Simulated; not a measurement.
# Ta₅As₄: how the energy converges with the cutoff

Ta₅As₄, I4/m, a = 9.797 Å, c = 3.430 Å. The structure is a COD entry; whether it is the stable form wasn't checked. The program: PBE, PAW, cutoff varied, Γ-centred 12×12×12 mesh on 9 atoms, Gaussian smearing 0.10 eV; no spin polarisation. Single points at one geometry, the cutoff alone changed; ΔE is the energy at zero smearing over the run at 850 eV (runs within 0.3 meV/atom of it are left out). The runs up to 380 eV lie under the cutoff recommended for these PAW datasets.

```tsv
cutoff (eV)	ΔE (meV/atom)
150	?
200	2741.35
250	374.65
300	37.99
350	5.51
380	2.42
420	0.99
460	0.56
520	0.36
```

Question: Assume ΔE falls exponentially with the cutoff, fit y = ln ΔE against x, the cutoff in eV, to the other rows, and predict the missing value.

Answer: y = 7.916, 5.926, 3.637, 1.707, 0.884, -0.010, -0.580, -1.022. Means x = 360.0, y = 2.3072; Σ(Δx)² = 81000, ΣΔxΔy = -2358; the slope is their ratio. y = 12.79 − 0.02911 x, a factor of ten per 79 eV. At 150 eV this gives ΔE = 4552.81 meV/atom. The run gave 14707.75, a ratio of 0.31. Between neighbouring rows the decay runs from a factor of ten per 50 eV to one per 313 eV, so one exponential is only a rough guide. The fast fall gives way to a slow tail, so a fit to low cutoffs promises convergence too early.

Cost: 12 of the runs behind this (PBE single point; inputs of 9 atoms) took 51 s to 6.8 min of wall time each (median 2.8 min), on 2 threads of Intel Xeon at 2.5 GHz (Skylake/Cascade Lake). Launch command: `dft run input.yaml --threads 2 --pin off --max-ram 5120MiB --backend cpu --events-out ev --progress --plain --runs-dir out`. The hosts were shared with other jobs. The program was a development build.
